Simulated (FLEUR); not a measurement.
# HfS2 (P-3m1) in FLEUR: further runs

The runs below take HfS2 through band structure, equation of state, with PBE.

All numbers are computed with FLEUR MaX-R8.1 (patched build s14); they aren't measurements. Logs are shortened: lines on timing, memory, paths and dates and some standing lists are left out, and cuts for length are marked.

**What was measured.**

“Stress-Tuned Optical Transitions in Layered 1T-MX2 (M= Hf, Zr, Sn; X= S, Se) Crystals”, 2022, arxiv:2210.12074 quotes, for a bulk crystal of HfS2: band gap 1.96 eV (indirect).

The runs below are set against these values where they give the same quantity.

### 1 The structure

The structure is trigonal, space group P-3m1 (No. 164). Conventional cell: a = 3.640 Å, b = 3.640 Å, c = 6.056 Å, α = 90.00°, β = 90.00°, γ = 120.00°. Around Hf (site symmetry -3m) lie 6 S at 2.54 Å. S (site symmetry 3m) has 3 Hf at 2.54 Å as nearest neighbours.

The cell is a database's computed one.

### 2 Band structure, PBE

Contents of inp.xml:

```xml
<?xml version="1.0" encoding="UTF-8" standalone="no"?>
<fleurInput fleurInputVersion="0.39">
   <comment>
      HfS2                                                                                                
   </comment>
   <calculationSetup>
      <cutoffs Kmax="4.5" Gmax="22.5" GmaxXC="22.5" numbands="0"/>
      <scfLoop itmax="60" minDistance="0.00001" maxIterBroyd="15" imix="Anderson" alpha="0.05" precondParam="0.0" spinf="2.0"/>
      <coreElectrons ctail="T" frcor="F" kcrel="0" coretail_lmax="0"/>
      <xcFunctional name="pbe" relativisticCorrections="F"/>
      <magnetism jspins="1"/>
      <soc l_soc="F" theta="0.0" phi="0.0" spav="F"/>
      <expertModes spex="0" secvar="F"/>
      <geometryOptimization l_f="F" forcealpha="1.0" forcemix="BFGS" epsdisp="0.00001" epsforce="0.00001"/>
      <ldaU l_linMix="F" mixParam="0.05" spinf="1.0"/>
   </calculationSetup>
   <cell>
      <bzIntegration valenceElectrons="38.0" mode="hist" fermiSmearingEnergy="0.00183747">
         <kPointListSelection listName="default-1"/>
         <!-- k-points included here -->
         <xi:include xmlns:xi="http://www.w3.org/2001/XInclude" href="kpts.xml"> </xi:include>
      </bzIntegration>
      <!-- symmetry operations included here -->
      <xi:include xmlns:xi="http://www.w3.org/2001/XInclude" href="sym.xml"> </xi:include>
      <bulkLattice scale="1.0">
         <bravaisMatrix>
[... 29 lines left out ...]
            <stateOccupation state="(3p3/2)" spinUp="1.333333" spinDown="1.333333"/>
         </electronConfig>
         <energyParameters s="3" p="3" d="3" f="4"/>
         <lo type="SCLO" l="0" n="3" eDeriv="2"/>
         <lo type="SCLO" l="1" n="3" eDeriv="2"/>
         <lo type="SCLO" l="2" n="3" eDeriv="2"/>
         <lo type="SCLO" l="3" n="4" eDeriv="2"/>
      </species>
   </atomSpecies>
   <atomGroups>
      <atomGroup species="Hafnium (Hf)">
         <relPos label="                   1">.0000000000 .0000000000 .0000000000</relPos>
         <force calculate="T" relaxXYZ="TTT"/>
      </atomGroup>
      <atomGroup species="Sulfur (S)">
         <relPos label="                   2">1.000/3.000 -1.000/3.000 .2360479500</relPos>
         <relPos label="                   3">-1.000/3.000 1.000/3.000 -.2360479500</relPos>
         <force calculate="T" relaxXYZ="TTT"/>
      </atomGroup>
   </atomGroups>
   <output dos="F" band="F" slice="F">
      <checks vchk="F" cdinf="F"/>
      <bandDOS minEnergy="-.5*Htr" maxEnergy="0.5*Htr" sigma="0.015" storeEVData="T"/>
      <vacuumDOS vacdos="F" integ="F" star="F" nstars="0" locx1="0.0" locy1="0.0" locx2="0.0" locy2="0.0" nstm="0" tworkf="0.0"/>
      <unfoldingBand unfoldBand="F" supercellX="1" supercellY="1" supercellZ="1"/>
      <plotting iplot="0" polar="F">
         <plot TwoD="T" vec1="  1.0  0.0  0.0" vec2="  0.0  1.0  0.0" vec3="  0.0  0.0  1.0" zero="  0.0  0.0  0.0" file="plot"/>
      </plotting>
      <chargeDensitySlicing numkpt="0" minEigenval="0.0" maxEigenval="0.0" nnne="0" pallst="F"/>
      <specialOutput eonly="F"/>
      <magneticCircularDichroism mcd="F" energyLo="-10.0" energyUp="0.0"/>
   </output>
  <!-- We include the file relax.xml here to enable relaxations (see documentation) -->
  <xi:include xmlns:xi="http://www.w3.org/2001/XInclude" href="relax.xml"> <xi:fallback/> </xi:include>
</fleurInput>
```

Contents of crystal.txt:

```
HfS2
&input cartesian=F /
3.6396641800  0.0000000000  0.0000000000
-1.8198320900  3.1520416411  0.0000000000
0.0000000000  0.0000000000  6.0555624700
1.8897261246
1.0 1.0 1.0

3
72 0.0000000000  0.0000000000  0.0000000000
16 0.3333333333  0.6666666667  0.2360479500
16 0.6666666667  0.3333333333  0.7639520500

&kpt div1=8 div2=8 div3=5 gamma=T /
```

Contents of inp.xml (bands):

```
<?xml version="1.0" encoding="UTF-8" standalone="no"?>
<fleurInput fleurInputVersion="0.39">
   <comment>
      HfS2                                                                                                
   </comment>
   <calculationSetup>
      <cutoffs Kmax="4.5" Gmax="22.5" GmaxXC="22.5" numbands="0"/>
      <scfLoop itmax="60" minDistance="0.00001" maxIterBroyd="15" imix="Anderson" alpha="0.05" precondParam="0.0" spinf="2.0"/>
      <coreElectrons ctail="T" frcor="F" kcrel="0" coretail_lmax="0"/>
      <xcFunctional name="pbe" relativisticCorrections="F"/>
      <magnetism jspins="1"/>
      <soc l_soc="F" theta="0.0" phi="0.0" spav="F"/>
      <expertModes spex="0" secvar="F"/>
      <geometryOptimization l_f="F" forcealpha="1.0" forcemix="BFGS" epsdisp="0.00001" epsforce="0.00001"/>
      <ldaU l_linMix="F" mixParam="0.05" spinf="1.0"/>
   </calculationSetup>
   <cell>
      <bzIntegration valenceElectrons="38.0" mode="hist" fermiSmearingEnergy="0.00183747">
         <kPointListSelection listName="path-1"/>
         <!-- k-points included here -->
         <xi:include xmlns:xi="http://www.w3.org/2001/XInclude" href="kpts.xml"> </xi:include>
      </bzIntegration>
      <!-- symmetry operations included here -->
      <xi:include xmlns:xi="http://www.w3.org/2001/XInclude" href="sym.xml"> </xi:include>
      <bulkLattice scale="1.0">
         <bravaisMatrix>
[... 30 lines left out ...]
         </electronConfig>
         <energyParameters s="3" p="3" d="3" f="4"/>
         <lo type="SCLO" l="0" n="3" eDeriv="2"/>
         <lo type="SCLO" l="1" n="3" eDeriv="2"/>
         <lo type="SCLO" l="2" n="3" eDeriv="2"/>
         <lo type="SCLO" l="3" n="4" eDeriv="2"/>
      </species>
   </atomSpecies>
   <atomGroups>
      <atomGroup species="Hafnium (Hf)">
         <relPos label="                   1">.0000000000 .0000000000 .0000000000</relPos>
         <force calculate="T" relaxXYZ="TTT"/>
      </atomGroup>
      <atomGroup species="Sulfur (S)">
         <relPos label="                   2">1.000/3.000 -1.000/3.000 .2360479500</relPos>
         <relPos label="                   3">-1.000/3.000 1.000/3.000 -.2360479500</relPos>
         <force calculate="T" relaxXYZ="TTT"/>
      </atomGroup>
   </atomGroups>
   <output dos="F" band="T" slice="F">
      <checks vchk="F" cdinf="F"/>
      <bandDOS minEnergy="-.5*Htr" maxEnergy="0.5*Htr" sigma="0.015" storeEVData="T"/>
      <vacuumDOS vacdos="F" integ="F" star="F" nstars="0" locx1="0.0" locy1="0.0" locx2="0.0" locy2="0.0" nstm="0" tworkf="0.0"/>
      <unfoldingBand unfoldBand="F" supercellX="1" supercellY="1" supercellZ="1"/>
      <plotting iplot="0" polar="F">
         <plot TwoD="T" vec1="  1.0  0.0  0.0" vec2="  0.0  1.0  0.0" vec3="  0.0  0.0  1.0" zero="  0.0  0.0  0.0" file="plot"/>
      </plotting>
      <chargeDensitySlicing numkpt="0" minEigenval="0.0" maxEigenval="0.0" nnne="0" pallst="F"/>
      <specialOutput eonly="F"/>
      <magneticCircularDichroism mcd="F" energyLo="-10.0" energyUp="0.0"/>
   </output>
  <!-- We include the file relax.xml here to enable relaxations (see documentation) -->
  <xi:include xmlns:xi="http://www.w3.org/2001/XInclude" href="relax.xml"> <xi:fallback/> </xi:include>
</fleurInput>
```

Potentials or basis: all-electron, FLAPW.

Started as:

```bash
$ inpgen -f crystal.txt -profile moderate
$ # inp.xml edited to the form shown
$ fleur
$ fleur   # second run, on inp.xml (bands)
```

Output:

```text
Welcome to FLEUR        (www.flapw.de)
      MaX-Release 8.1          (www.max-centre.eu)

 ========== k-point set info ==========
 Selected k-point list: default-1
 k-point list type: mesh
 8 x 8 x 5
 Number of k points: 40

 ------------Calculation Setup---------------------------
 Number of OMP-threads    :            1
 Number of basis functions:          828
 Approximate size of matrices (H+S) per k-point:         0.010 GB
 --------------------------------------------------------
 Iteration:     1   Distance:      10.59365828 me/bohr^3
 Iteration:     2   Distance:       9.47932740 me/bohr^3
 Iteration:     3   Distance:       4.96660208 me/bohr^3
 Iteration:     4   Distance:       3.12472719 me/bohr^3
 Iteration:     5   Distance:       2.10402918 me/bohr^3
 Iteration:     6   Distance:       0.54174200 me/bohr^3
 Iteration:     7   Distance:       0.48746478 me/bohr^3
 Iteration:     8   Distance:       0.24841471 me/bohr^3
 Iteration:     9   Distance:       0.04026900 me/bohr^3
 Iteration:    10   Distance:       0.02222213 me/bohr^3
 Iteration:    11   Distance:       0.00530088 me/bohr^3
 Iteration:    12   Distance:       0.00504642 me/bohr^3
 Iteration:    13   Distance:       0.00043451 me/bohr^3
 Iteration:    14   Distance:       0.00025952 me/bohr^3
 Iteration:    15   Distance:       0.00003741 me/bohr^3
 Iteration:    16   Distance:       0.00003525 me/bohr^3
 Iteration:    17   Distance:       0.00002060 me/bohr^3
 Iteration:    18   Distance:       0.00000802 me/bohr^3

 ********************************************************************
 Run finished successfully
 Stop message:
   all done
 ********************************************************************
```

output (bands):

```text
Welcome to FLEUR        (www.flapw.de)
      MaX-Release 8.1          (www.max-centre.eu)

 ========== k-point set info ==========
 Selected k-point list: path-1
 k-point list type: path
 Number of k points: 60

 ------------Calculation Setup---------------------------
 Number of OMP-threads    :            1
 Number of basis functions:          840
 Approximate size of matrices (H+S) per k-point:         0.011 GB
 --------------------------------------------------------
 Fermi energy correction for insulators:
 No automatic correction of the Fermi energy has been performed.

 Note: Band structure data (together with different weights) is also stored in the banddos.hdf file.
       A convenient way of extracting and plotting the data from that file is by making use of the

 ********************************************************************
 Run finished successfully
 Stop message:
   Charge density postprocessing done.
 ********************************************************************
```

out.xml (last iteration):

```text
<iteration numberForCurrentRun="   18" overallNumber="   18">
         <energyParameters units="Htr">
            <atomicEP atomType="1" spin="1" branch="6s" branchLowest="-2.04" branchHighest="1.82" value="0.0769010740"/>
            <atomicEP atomType="1" spin="1" branch="6p" branchLowest="-0.83" branchHighest="2.69" value="0.2100737926"/>
            <atomicEP atomType="1" spin="1" branch="5d" branchLowest="-7.18" branchHighest="0.74" value="0.2249043810"/>
            <atomicEP atomType="1" spin="1" branch="4f" branchLowest="-9.99" branchHighest="-0.21" value="-0.1947822740"/>
            <loAtomicEP atomType="1" spin="1" branch="5s" branchLowest="-18.40" branchHighest="-2.04" value="-2.0612248800"/>
            <loAtomicEP atomType="1" spin="1" branch="5p" branchLowest="-13.50" branchHighest="-0.83" value="-0.9205983585"/>
            <loAtomicEP atomType="1" spin="1" branch="5d" branchLowest="-7.18" branchHighest="0.74" value="0.2210536974"/>
            <loAtomicEP atomType="1" spin="1" branch="4f" branchLowest="-9.99" branchHighest="-0.21" value="-0.2222535379"/>
            <atomicEP atomType="2" spin="1" branch="3s" branchLowest="-7.29" branchHighest="1.04" value="-0.3240373238"/>
            <atomicEP atomType="2" spin="1" branch="3p" branchLowest="-5.26" branchHighest="1.63" value="-0.0662496631"/>
            <atomicEP atomType="2" spin="1" branch="3d" branchLowest="-9.99" branchHighest="2.21" value="0.1559757403"/>
            <atomicEP atomType="2" spin="1" branch="4f" branchLowest="-9.99" branchHighest="5.24" value="0.3224670389"/>
            <loAtomicEP atomType="2" spin="1" branch="3s" branchLowest="-7.29" branchHighest="1.04" value="-0.3240373238"/>
            <loAtomicEP atomType="2" spin="1" branch="3p" branchLowest="-5.26" branchHighest="1.63" value="-0.0666038736"/>
            <loAtomicEP atomType="2" spin="1" branch="3d" branchLowest="-9.99" branchHighest="2.21" value="0.1559725964"/>
            <loAtomicEP atomType="2" spin="1" branch="4f" branchLowest="-9.99" branchHighest="5.24" value="0.3224658234"/>
         </energyParameters>
         <eigenvalues>
            <eigenvaluesAt spin="1" ikpt="1" k_x="0.00000000" k_y="0.00000000" k_z="0.00000000">
                      -2.0613962534       -0.9096367165       -0.9053660985       -0.9053660985       -0.2623420793
                      -0.2287902615       -0.2228485009       -0.2220827624       -0.2220827624       -0.2218360722
                      -0.2218360722       -0.2212808477       -0.1946816277        0.0484734086        0.1140513106
                       0.1140513106        0.2135350030        0.2143904665        0.2143904665        0.2898800582
                       0.2898800582        0.3149833872        0.4182293525        0.4205770280        0.4205770280
                       0.4319943889        0.5675411954        0.5675411954        0.6439385914        0.6923539634
[... 35 lines left out ...]
            <totalCharge value="38.0000000000"/>
         </valenceDensity>
         <coreStates atomType="     1" atomicNumber=" 72" spin="1" kinEnergy="  16349.5846441613" eigValSum="  -9229.1274776635" lostElectrons=" 0.000002">
            <state n="1" l="0" j="0.5" energy="-2395.7246802835" weight="1.0000000000"/>
            <state n="2" l="0" j="0.5" energy="-409.1239603870" weight="1.0000000000"/>
            <state n="2" l="1" j="0.5" energy="-390.6883671008" weight="1.0000000000"/>
            <state n="2" l="1" j="1.5" energy="-346.8842496539" weight="2.0000000000"/>
            <state n="3" l="0" j="0.5" energy="-92.9134685938" weight="1.0000000000"/>
            <state n="3" l="1" j="0.5" energy="-84.7491942032" weight="1.0000000000"/>
            <state n="3" l="1" j="1.5" energy="-75.3612551508" weight="2.0000000000"/>
            <state n="4" l="0" j="0.5" energy="-18.4039376645" weight="1.0000000000"/>
            <state n="3" l="2" j="1.5" energy="-61.5601631911" weight="2.0000000000"/>
            <state n="3" l="2" j="2.5" energy="-59.5129272508" weight="3.0000000000"/>
            <state n="4" l="1" j="0.5" energy="-15.0601086427" weight="1.0000000000"/>
            <state n="4" l="1" j="1.5" energy="-12.9119634221" weight="2.0000000000"/>
            <state n="4" l="2" j="1.5" energy="-7.4212010366" weight="2.0000000000"/>
            <state n="4" l="2" j="2.5" energy="-7.0278584316" weight="3.0000000000"/>
         </coreStates>
         <coreStates atomType="     2" atomicNumber=" 16" spin="1" kinEnergy="    387.5577489068" eigValSum="   -222.0049068237" lostElectrons=" 0.000718">
            <state n="1" l="0" j="0.5" energy="-87.9149541056" weight="1.0000000000"/>
            <state n="2" l="0" j="0.5" energy="-7.2940514395" weight="1.0000000000"/>
            <state n="2" l="1" j="0.5" energy="-5.2953822379" weight="1.0000000000"/>
            <state n="2" l="1" j="1.5" energy="-5.2490328144" weight="2.0000000000"/>
         </coreStates>
         <allElectronCharges>
            <spinDependentCharge spin="1" total="104.0000000" interstitial="7.3037638" mtSpheres="96.6962362"/>
            <totalCharge value="103.9999999906"/>
         </allElectronCharges>
         <totalEnergy                                    value="   -15896.4037337533" units="Htr">
            <sumOfEigenvalues                            value="    -9685.1636121739">
               <coreElectrons value="-9673.1372913109"/>
               <valenceElectrons value="-12.0263208631"/>
            </sumOfEigenvalues>
            <densityCoulombPotentialIntegral value="-26906.0786359736"/>
            <densityEffectivePotentialIntegral value="-27377.8587951549"/>
            <chargeDenXCDenIntegral value="-361.2569346968"/>
            <FockExchangeEnergyValence value="0.0000000000"/>
            <FockExchangeEnergyCore value="0.0000000000"/>
            <atomTypeDependentContributions atomType="1">
               <electronNucleiInteractionDifferentMTs value="18780.3740049542"/>
               <MadelungTerm value="-34.9180889717"/>
            </atomTypeDependentContributions>
            <atomTypeDependentContributions atomType="2">
               <electronNucleiInteractionDifferentMTs value="936.3913111191"/>
               <MadelungTerm value="-23.1192590056"/>
            </atomTypeDependentContributions>
            <tkbTimesEntropy value="0.0000000000"/>
            <freeEnergy value="-15896.4037337533"/>
            <extrapolationTo0K value="-15896.4037337533"/>
         </totalEnergy>
         <densityConvergence units="me/bohr^3">
            <chargeDensity spin="1" distance="0.0000080242"/>
         </densityConvergence>
      </iteration>
```

Run time: 2.1 min. Hardware: 1 thread of Intel Xeon 6975P-C (Granite Rapids), shared host; peak memory 0.12 GiB.

What came out:

```yaml
Free_energy: -432563.1819 eV
Band_gap_on_the_k_mesh: 1.20 eV, indirect (least direct gap 1.92 eV)
Band_gap_along_the_path: 1.18 eV, indirect (least direct gap 1.98 eV)
Valence_electrons_inside_the_program's_atomic_spheres: Hf 23.85; S 3.42 (radii Hf 2.59, S 1.85 bohr)
```

Levels at the corners of the path, in eV from the valence-band top:
```
point  band 16  band 17  band 18  band 19  band 20  band 21  band 22  band 23
    Γ    -2.77    -0.06    -0.04    -0.04     2.02     2.02     2.70     5.51
    M    -2.45    -2.39    -1.75    -1.24     1.32     4.06     4.07     6.37
    K    -3.46    -2.03    -2.03    -1.63     2.62     3.74     3.74     5.73
    Γ    -2.77    -0.06    -0.04    -0.04     2.02     2.02     2.70     5.51
    A    -2.74    -1.59    -0.12    -0.12     1.99     1.99     2.95     5.89
    L    -2.56    -2.28    -1.06    -0.91     1.18     4.05     4.11     5.85
    H    -3.60    -2.03    -1.76    -1.76     2.78     3.45     3.45     6.23
    A    -2.74    -1.59    -0.12    -0.12     1.99     1.99     2.95     5.89
    L    -2.56    -2.28    -1.06    -0.91     1.18     4.05     4.11     5.85
    M    -2.45    -2.39    -1.75    -1.24     1.32     4.06     4.07     6.37
    K    -3.46    -2.03    -2.03    -1.63     2.62     3.74     3.74     5.73
    H    -3.60    -2.03    -1.76    -1.76     2.78     3.45     3.45     6.23
```

Core levels (eV from the Fermi level):
| atom | levels |
| --- | --- |
| 1 Hf | 1s1/2 -65196.9, 2s1/2 -11138.7, 2p1/2 -10637.0, 2p3/2 -9445.1, 3s1/2 -2534.2, 3p1/2 -2312.0, 3p3/2 -2056.6, 4s1/2 -506.7, 3d3/2 -1681.0, 3d5/2 -1625.3, 4p1/2 -415.7, 4p3/2 -357.2, 4d3/2 -207.8, 4d5/2 -197.1 |
| 2 S | 1s1/2 -2398.2, 2s1/2 -204.3, 2p1/2 -150.0, 2p3/2 -148.7 |
| 3 S | 1s1/2 -2398.2, 2s1/2 -204.3, 2p1/2 -150.0, 2p3/2 -148.7 |

Caveat: spin-orbit coupling is left out, which moves the levels of the heavy elements.

(Continued in part 2 of 2.)
